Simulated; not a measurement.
Input and command of a calculation (plane waves; scalar-relativistic PAW potentials unless the input names others):

```yaml
crystal:
  lattice:
    - [4.5483037243, 0.0, 0.0]
    - [0.0, -4.5483037243, 0.0]
    - [0.0, 0.0, -4.5483037243]
  atoms:
    - { symbol: B, position: [0.0, 0.0, 0.0] }
    - { symbol: B, position: [0.5, 0.5, 0.0] }
    - { symbol: B, position: [0.5, 0.0, 0.5] }
    - { symbol: B, position: [0.0, 0.5, 0.5] }
    - { symbol: P, position: [0.7655466043, 0.7655466043, 0.75] }
    - { symbol: P, position: [0.25, 0.25, 0.75] }
    - { symbol: P, position: [0.25, 0.75, 0.25] }
    - { symbol: P, position: [0.75, 0.25, 0.25] }
basis:
  ecutwfc: 420
kpoints:
  mp_grid: { grid: [6, 6, 6] }
hamiltonian:
  xc: pbe
scf:
  occupations: { method: gaussian, width: 0.05 }
  max_iter: 75
output:
  forces: true
  eigenvalues: true
  stress: true
total_charge: -4
```

```bash
dft run input.yaml --threads 1 --pin off --max-ram 2560MiB --backend cpu --events-out ev --progress --plain --runs-dir out
```

Abridged log:
```
Basis set: ecut = 420 eV, 1839 PW (Γ), exchange–correlation on 64×64×64 points (8 copies of the dense FFT grid, shifted against one another)
Bands: 26, of which v1, the nominal top of the filled ones, is band 18 counted from 1 (17 counted from 0)
Symmetry: 2 space group operations
k-points: 68 of 216 (time reversal used)
SCF iter   1: F=—  HF=-3604.383709 eV  |F-HF|=—  |Δ(HF+E_count)|=         —  Δρ=4.15e-2  dr2=2.07e0  ethr=1.77e-3  ⟨swp⟩=8.3  Hψ=10487  notcnv=0  defer=15
SCF iter   2: F=—  HF=-3603.946989 eV  |F-HF|=—  |Δ(HF+E_count)|=   4.37e-1  Δρ=2.55e-2  dr2=8.34e-1  ethr=1.77e-3  ⟨swp⟩=2.3  Hψ=2939  notcnv=0  defer=197
SCF iter   3: F=—  HF=-3603.669456 eV  |F-HF|=—  |Δ(HF+E_count)|=   2.78e-1  Δρ=3.46e-3  dr2=6.66e-3  ethr=1.77e-3  ⟨swp⟩=2.3  Hψ=2995  notcnv=0  defer=197
SCF iter   4: F=—  HF=-3603.673607 eV  |F-HF|=—  |Δ(HF+E_count)|=   4.15e-3  Δρ=1.10e-3  dr2=7.00e-4  ethr=1.85e-5  ⟨swp⟩=2.4  Hψ=3038  notcnv=0  defer=198
SCF iter   5: F=—  HF=-3603.674160 eV  |F-HF|=—  |Δ(HF+E_count)|=   5.53e-4  Δρ=8.51e-5  dr2=4.51e-6  ethr=1.94e-6  ⟨swp⟩=2.6  Hψ=2758  notcnv=0  defer=198
SCF iter   6: F=—  HF=-3603.674155 eV  |F-HF|=—  |Δ(HF+E_count)|=   4.88e-6  Δρ=2.06e-5  dr2=4.37e-7  ethr=1.25e-8  ⟨swp⟩=2.4  Hψ=2933  notcnv=0  defer=198
SCF iter   7: F=-3603.674155 eV  HF=-3603.674155 eV  |F-HF|=4.27e-9  |Δ(HF+E_count)|=   1.75e-7  Δρ=4.90e-6  dr2=2.86e-8  ethr=2.78e-10  ⟨swp⟩=12.0  Hψ=9466  notcnv=0
SCF 1 converged in 7 iterations: F = -3603.674155 eV  dr2 = 2.86e-8
SCF converged after 7 iterations
Free energy (F): -3603.674155 eV
Harris-Foulkes:  -3603.674155 eV  (|F-HF|=4.27e-9)
Internal energy: -3603.671378 eV  (E = F + TS)
E sigma→0 (E₀):  -3603.672767 eV
Entropy (-TS):   -0.002777 eV (-0.347 meV/atom)
Fermi energy:    12.048896 eV
--- Forces (eV/Å), atoms counted from 1 ---
  atom   1  B      0.27519913    -0.27519913    -0.18136317
  atom   2  B      0.11333470    -0.11333470     0.01623858
  atom   3  B      0.09752793    -0.09455957    -0.00956043
  atom   4  B      0.09455957    -0.09752793    -0.00956043
  atom   5  P     -0.70077636     0.70077636     0.22143283
  atom   6  P      0.12338537    -0.12338537    -0.02287532
  atom   7  P      0.12881913     0.13205091    -0.00715968
  atom   8  P     -0.13205091    -0.12881913    -0.00715968
--- Stress (GPa, compression-positive) ---
      -19.196085      -0.428944      -1.153647
       -0.428944     -19.196085       1.153647
       -1.153647       1.153647     -19.138349
  P = ⅓ Tr σ = -19.1768 GPa (-191.768 kbar)
```

Problem. Find the fault.

Solution. The fault is a net charge on a solid that should be neutral, 4 electrons a cell too many, offset by a uniform background, so that energy and pressure hang on that convention (total_charge: not typed → -4, the first being the value of the sound run). Setting it back cures it. The run converged all the same, with a total energy on another zero, pressure -19.18 GPa (with the neutralising background of the charged cell), largest force 1.015 eV/Å, no gap on the mesh, so convergence alone doesn't show that an input is right. A reference run from the same start on usual settings converged with pressure 0.26 GPa, largest force 2.246 eV/Å, gap on the mesh 0.98 eV.

It took 15 s on 1 thread of Arm Neoverse V2 (shared host), peak memory 0.37 GiB.